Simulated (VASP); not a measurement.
# Hf2S (P6_3/mmc) in VASP: a series of runs

The runs below take Hf2S through single point, with PBE.

Everything below comes from runs of VASP 6.6.1. Logs are shortened: lines on timing, memory, paths and dates and some standing lists are left out, and cuts for length are marked.

### 1 The structure

It takes space group P6_3/mmc (No. 194, hexagonal). Conventional cell: a = 3.374 Å, b = 3.374 Å, c = 11.717 Å, α = 90.00°, β = 90.00°, γ = 120.00°. Hf (site symmetry 3m) is surrounded by 3 S at 2.62 Å. S (site symmetry -6m2) has 6 Hf at 2.62 Å as nearest neighbours.

The cell comes from a database or a generator and needn't be the stable form of this composition.

### 2 Single point, PBE

File INCAR:

```
SYSTEM = Hf2S
PREC = Low
ENCUT = 460
EDIFF = 1E-6
ISMEAR = 0
SIGMA = 0.05
LREAL = .FALSE.
LASPH = .TRUE.
NELM = 100
ALGO = Normal
ISIF = 2
LWAVE = .FALSE.
LCHARG = .FALSE.
GGA = PE
ADDGRID = .FALSE.
```

File KPOINTS:

```
Automatic mesh
0
G
  6 6 2
  0 0 0
```

File POSCAR:

```
Hf2S
1.0
    3.3742737662      0.0000000000      0.0000000000
   -1.6871368831      2.9222068008      0.0000000000
    0.0000000000      0.0000000000     11.7174070300
Hf S
4 2
Direct
    0.3333333333      0.6666666667      0.1001883600
    0.6666666667      0.3333333333      0.6001883600
    0.3333333333      0.6666666667      0.3998116400
    0.6666666667      0.3333333333      0.8998116400
    0.0000000000      0.0000000000      0.2500000000
    0.0000000000      0.0000000000      0.7500000000
```

Potentials or basis: VASP PAW PBE potentials, release 64 (Hf_pv, S).

On the command line:

```
> cat potpaw_PBE.64/Hf_pv/POTCAR potpaw_PBE.64/S/POTCAR > POTCAR
> mpirun -np 1 vasp_std > vasp.out
```

OUTCAR:

```text
SYSTEM = Hf2S
   PREC = Low
   ENCUT = 460
   EDIFF = 1E-6
   ISMEAR = 0
   LREAL = .FALSE.
   LASPH = .TRUE.
   NELM = 100
   ISIF = 2
   GGA = PE

 Found     14 irreducible k-points:

 Following reciprocal coordinates:
            Coordinates               Weight
  0.000000  0.000000  0.000000      1.000000
  0.166667 -0.000000  0.000000      6.000000
  0.333333 -0.000000  0.000000      6.000000
  0.500000 -0.000000  0.000000      3.000000
  0.166667  0.166667  0.000000      6.000000
  0.333333  0.166667  0.000000     12.000000
   k-points           NKPTS =     14   k-points in BZ     NKDIM =     14   number of bands    NBANDS=     31
   number of dos      NEDOS =    301   number of ions     NIONS =      6
   total plane-waves  NPLWV =  20736
   dimension x,y,z NGX =    18 NGY =   18 NGZ =   64
   dimension x,y,z NGXF=    18 NGYF=   18 NGZF=   64
   ions per type =               4   2
   NGX,Y,Z   is equivalent  to a cutoff of   8.87,  8.87,  9.08 a.u.
   NGXF,Y,Z  is equivalent  to a cutoff of   8.87,  8.87,  9.08 a.u.
 SYSTEM =  Hf2S
   PREC   = low       normal or accurate (medium, high low for compatibility)
   ISTART =      0    job   : 0-new  1-cont  2-samecut
   ICHARG =      2    charge: 1-file 2-atom 10-const
   ISPIN  =      1    spin polarized calculation?
   LNONCOLLINEAR =      F non collinear calculations
   LSORBIT =      F    spin-orbit coupling
   LASPH  =      T    aspherical Exc in radial PAW
   ENCUT  =  460.0 eV  33.81 Ry    5.81 a.u.   5.90  5.90 20.49*2*pi/ulx,y,z
   NELM   =    100;   NELMIN=  2; NELMDL= -5     # of ELM steps
   EDIFF  = 0.1E-05   stopping-criterion for ELM
   LREAL  =      F    real-space projection
   EDIFFG = 0.1E-04   stopping-criterion for IOM
   NSW    =      0    number of steps for IOM
   IBRION =     -1    ionic relax: 0-MD 1-quasi-New 2-CG
   NFREE  =      0    steps in history (QN), initial steepest desc. (CG)
   ISIF   =      2    stress and relaxation
   ISYM   =      2    0-nonsym 1-usesym 2-fastsym
   POTIM  = 0.5000    time-step for ionic-motion
   TEBEG  =    0.0;   TEEND  =   0.0 temperature during run
   PSTRESS=    0.0 pullay stress
   NELECT =      52.0000    total number of electrons
   NUPDOWN=      -1.0000    fix difference up-down
   EMIN   =  10.00;   EMAX   =-10.00  energy-range for DOS
   EFERMI =   0.00;   METHOD = LEGACY
   ISMEAR =     0;   SIGMA  =   0.05  broadening in eV -4-tet -1-fermi 0-gaus
   EFERMI_NEDOS =   21; number of points for ismear=-14 and -15
   IALGO  =     38    algorithm
   IMIX   =      4    mixing-type and parameters
     AMIX     =   0.40;   BMIX     =  1.00
     AMIX_MAG =   1.60;   BMIX_MAG =  1.00
  volume/ion in A,a.u.               =      19.26       129.95
  Fermi-wavevector in a.u.,A,eV,Ry     =   1.254590  2.370831 21.415503  1.573995
  Thomas-Fermi vector in A             =   2.388387
   LORBIT       =      0    0 simple, 1 ext, 2 COOP (PROOUT), +10 PAW based schemes
   GGA     = PE    functional components
   LHFCALC =     F    Hartree Fock is set to
   AEXX    =    0.0000 exact exchange contribution
   IVDW    =     0    specifies the selected vdW correction
   LEPSILON=     F    determine dielectric tensor
   LRPA    =     F    only Hartree local field effects (RPA)
 non-spin polarized calculation
 Gauss-broadening in eV      SIGMA  =   0.05
  energy-cutoff  :      460.00
  volume of cell :      115.54
 maximum number of plane-waves:      2622
   NGX = 11   NGY = 11   NGZ = 41

 number of electron      52.0001151 magnetization

 Free energy of the ion-electron system (eV)
  ---------------------------------------------------
  ext. energy  EPLUGINS =         0.00000000
  ---------------------------------------------------
  free energy    TOTEN  =       -54.14160055 eV

  energy without entropy =      -54.13693150  energy(sigma->0) =      -54.13926602

 E-fermi :   6.3666     XC(G=0): -11.3859

 val. band max:        6.3200946927   @ k =   0.1667  -0.0000   0.0000
 cond. band min:       6.3790302045   @ k =   0.1667  -0.0000   0.0000
 fundamental gap:      0.0589355117
 Fermi energy:         6.3666401547

 k-point     1 :       0.0000    0.0000    0.0000
  band No.  band energies     occupation
      1     -24.8648      2.00000
      2     -24.7493      2.00000
      3     -24.4112      2.00000
      4     -24.3375      2.00000
      5     -24.3375      2.00000
      6     -24.3284      2.00000
[... 23 lines left out ...]
     30       7.2468      0.00000
     31       7.2468      0.00000

 k-point     2 :       0.1667   -0.0000    0.0000
  band No.  band energies     occupation
      1     -24.8286      2.00000
      2     -24.7228      2.00000
      3     -24.5146      2.00000
      4     -24.4576      2.00000
      5     -24.3667      2.00000
      6     -24.3572      2.00000
[... 23 lines left out ...]
     30       7.6235      0.00000
     31       8.1241      0.00000

 k-point     3 :       0.3333   -0.0000    0.0000
  band No.  band energies     occupation
      1     -24.7728      2.00000
      2     -24.6985      2.00000
      3     -24.6845      2.00000
      4     -24.6402      2.00000
      5     -24.4622      2.00000
      6     -24.4219      2.00000
[... 23 lines left out ...]
     30       8.2385      0.00000
     31       8.6806      0.00000

 k-point     4 :       0.5000   -0.0000    0.0000
  band No.  band energies     occupation
      1     -24.7752      2.00000
      2     -24.7664      2.00000
      3     -24.7329      2.00000
      4     -24.7128      2.00000
      5     -24.4570      2.00000
      6     -24.4483      2.00000
[... 23 lines left out ...]
     30       8.9124      0.00000
     31       9.7250      0.00000

 k-point     5 :       0.1667    0.1667    0.0000
  band No.  band energies     occupation
      1     -24.7788      2.00000
      2     -24.6942      2.00000
      3     -24.6216      2.00000
      4     -24.5706      2.00000
      5     -24.4901      2.00000
      6     -24.4635      2.00000
[... 23 lines left out ...]
     30       7.5268      0.00000
     31       8.2161      0.00000

 k-point     6 :       0.3333    0.1667    0.0000
  band No.  band energies     occupation
      1     -24.7514      2.00000
      2     -24.7187      2.00000
      3     -24.6993      2.00000
      4     -24.6716      2.00000
      5     -24.5499      2.00000
      6     -24.5145      2.00000
[... 23 lines left out ...]
     30       8.2982      0.00000
     31       9.2019      0.00000

 [... further k-points ...]

------------------------ aborting loop because EDIFF is reached ----------------------------------------

  FORCE on cell =-STRESS in cart. coord.  units (eV):
  Direction    XX          YY          ZZ          XY          YZ          ZX
  --------------------------------------------------------------------------------------
  -------------------------------------------------------------------------------------
  Total        0.9655363      0.9655363      1.2732168      0.0000000     -0.0000000     -0.0000000
  in kB       13.3892551     13.3892551     17.6559118      0.0000000     -0.0000000     -0.0000000
  external PRESSURE =      14.8114740 kB  Pullay stress =       0.0000000 kB

 VOLUME and BASIS-vectors are now :
 -----------------------------------------------------------------------------
  energy-cutoff  :      460.00
  volume of cell :      115.54
      direct lattice vectors                 reciprocal lattice vectors
     3.374273766  0.000000000  0.000000000     0.296360067  0.171103565  0.000000000
    -1.687136883  2.922206801  0.000000000     0.000000000  0.342207129  0.000000000
     0.000000000  0.000000000 11.717407030     0.000000000  0.000000000  0.085343114

 POSITION                                       TOTAL-FORCE (eV/Angst)
 -----------------------------------------------------------------------------------
     -0.00000      1.94814      1.17395         0.000000      0.000000      0.131782
      1.68714      0.97407      7.03265        -0.000000      0.000000      0.131782
     -0.00000      1.94814      4.68476         0.000000     -0.000000     -0.131782
      1.68714      0.97407     10.54346        -0.000000     -0.000000     -0.131782
      0.00000      0.00000      2.92935         0.000000     -0.000000      0.000000
      0.00000      0.00000      8.78806        -0.000000     -0.000000      0.000000
 -----------------------------------------------------------------------------------
    total drift:                               -0.000000      0.000000      0.000000

  FREE ENERGIE OF THE ION-ELECTRON SYSTEM (eV)
  ---------------------------------------------------
  free  energy   TOTEN  =       -54.1416005516 eV

  energy  without entropy=      -54.1369314983  energy(sigma->0) =      -54.13926602
```

stdout:

```text
POSCAR found type information on POSCAR HfS
 POSCAR found :  2 types and       6 ions
 scaLAPACK will be used
 LDA part: xc-table for (Slater+PW92), standard interpolation
 POSCAR, INCAR and KPOINTS ok, starting setup
 FFT: planning ... GRIDC
 FFT: planning ... GRID_SOFT
 FFT: planning ... GRID
 WAVECAR not read
 entering main loop
```

It took 12 s on 1 thread of Intel Xeon 6975P-C (Granite Rapids), shared host; peak memory 0.14 GiB.

These settings aren't checked as converged: the numbers below hold their error.

What came out:

* Free energy: -54.1416 eV
* Pressure: 1.5 GPa
* Largest force: 0.132 eV/Å
* Band gap on the k mesh: none (metal or under the smearing width)

### 3 Single point, PBE

INCAR is that of step 2.

KPOINTS is that of step 2.

File POSCAR:

```
Hf2S
1.0
    3.3742737662      0.0000000000      0.0000000000
   -1.6871368831      2.9222068008      0.0000000000
    0.0000000000      0.0000000000     11.7174070300
Hf S
4 2
Direct
    0.3555060000      0.6688590000      0.1034750000
    0.6573870000      0.3432080000      0.6028070000
    0.3438500000      0.6704770000      0.3966400000
    0.6662110000      0.3415440000      0.9034230000
   -0.0096370000      0.0119550000      0.2488950000
   -0.0151330000     -0.0048440000      0.7528780000
```

Potentials or basis: VASP PAW PBE potentials, release 64 (Hf_pv, S).

On the command line:

```
> cat potpaw_PBE.64/Hf_pv/POTCAR potpaw_PBE.64/S/POTCAR > POTCAR
> mpirun -np 1 vasp_std > vasp.out
```

Run time: 35 s. Hardware: 1 thread of Intel Xeon 6975P-C (Granite Rapids), shared host; peak memory 0.19 GiB.

The run converged, but some of its settings lie outside the range that counts as converged, so its numbers aren't taken as properties of the crystal.

Results:

```
Free energy            : -54.0580 eV
Pressure               : 1.7 GPa
Largest force          : 0.807 eV/Å
Band gap on the k mesh : none (metal or under the smearing width)
```

### 4 Single point, PBE

INCAR: that of step 3 with these lines changed.

```diff
@@ -1,3 +1,3 @@
 SYSTEM = Hf2S
-PREC = Low
+PREC = Normal
 ENCUT = 460
```

KPOINTS is that of step 3.

File POSCAR:

```
Hf2S
1.0
    3.3742737662      0.0000000000      0.0000000000
   -1.6871368831      2.9222068008      0.0000000000
    0.0000000000      0.0000000000     11.7174070300
Hf S
4 2
Direct
    0.3333333333      0.6666666667      0.1001883600
    0.6666666667      0.3333333333      0.6001883600
    0.3333333333      0.6666666667      0.3998116400
    0.6666666667      0.3333333333      0.8998116400
    0.0000000000      0.0000000000      0.2500000000
    0.0000000000      0.0000000000      0.7500000000
```

On the command line:

```
> cat potpaw_PBE.64/Hf_pv/POTCAR potpaw_PBE.64/S/POTCAR > POTCAR
> mpirun -np 1 vasp_std > vasp.out
```

Wall time 12 s (1 thread of Intel Xeon 6975P-C (Granite Rapids), shared host); peak memory 0.17 GiB.

These settings aren't checked as converged: the numbers below hold their error.

Results:

- Free energy: -54.1398 eV
- Pressure: 1.5 GPa
- Largest force: 0.136 eV/Å
- Band gap on the k mesh: none (metal or under the smearing width)

### 5 Single point, PBE

INCAR is that of step 4.

KPOINTS is that of step 4.

File POSCAR:

```
Hf2S
1.0
    3.3742737662      0.0000000000      0.0000000000
   -1.6871368831      2.9222068008      0.0000000000
    0.0000000000      0.0000000000     11.7174070300
Hf S
4 2
Direct
    0.3555060000      0.6688590000      0.1034750000
    0.6573870000      0.3432080000      0.6028070000
    0.3438500000      0.6704770000      0.3966400000
    0.6662110000      0.3415440000      0.9034230000
   -0.0096370000      0.0119550000      0.2488950000
   -0.0151330000     -0.0048440000      0.7528780000
```

On the command line:

```
> cat potpaw_PBE.64/Hf_pv/POTCAR potpaw_PBE.64/S/POTCAR > POTCAR
> mpirun -np 1 vasp_std > vasp.out
```

Wall time 39 s (1 thread of Intel Xeon 6975P-C (Granite Rapids), shared host); peak memory 0.22 GiB.

The run converged, but some of its settings lie outside the range that counts as converged, so its numbers aren't taken as properties of the crystal.

Results:

```yaml
Free_energy: -54.0572 eV
Pressure: 1.7 GPa
Largest_force: 0.806 eV/Å
Band_gap_on_the_k_mesh: none (metal or under the smearing width)
```

### 6 The reference run

An earlier run on the cell as given: functional PBEsol; potentials or basis VASP PAW PBE potentials, release 64 (Hf_pv, S); cutoff 520 eV; k mesh 9 × 9 × 3; occupations fermi-dirac, width 0.05 eV; no spin polarisation.

- Pressure: -3.3 GPa
- Largest force: 0.158 eV/Å
- Band gap on the k mesh: none (metal or under the smearing width)
